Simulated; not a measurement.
**CaSn$_{3}$ (Pm-3m): electronic heat capacity and spin susceptibility from the density of states**

All numbers below come from an electronic-structure code, DFT PBE, scalar-relativistic, plane waves, PAW.

Plane waves to 420 eV, a k mesh through Γ of 10×10×10 on the computed 4-atom cell and Gaussian smearing (0.10 eV); no spin polarisation.

Relaxed cell: Pm-3m, a = 4.774 Å, b = 4.774 Å, c = 4.774 Å, α = 90.00°, β = 90.00°, γ = 90.00°, 4 atoms in the primitive cell. Whether it is the stable form of this composition wasn't checked.

The density of states at the Fermi level is 0.671 states/eV in the cell of 4 atoms (1 formula unit; both spins, tetrahedra on a 15×15×15 mesh).

Q: What Sommerfeld coefficient and Pauli susceptibility does this give?

A: Per formula unit N(E_F) = 0.671 states/eV. γ = (π²/3) k_B² N(E_F) N_A = 2.357 mJ/(mol K²) per state/eV, so γ = 1.6 mJ/(mol K²), a mole of formula units. χ_P = μ_B² N(E_F) N_A = 3.23×10⁻⁵ emu/mol per state/eV gives 2.2×10⁻⁵ emu/mol. This is the bare band result: a measured γ of the same phase is as a rule larger by a factor 1 + λ from phonons and spin fluctuations, the spin part of χ is larger by the Stoner factor, and a measured χ also holds orbital and core terms. N(E_F) at one energy is sensitive to the mesh where the density of states has sharp peaks.

Cost: the PBE single point behind this (4 atoms in its input) needed 38 s on one thread (processor not recorded). The program was a development build.
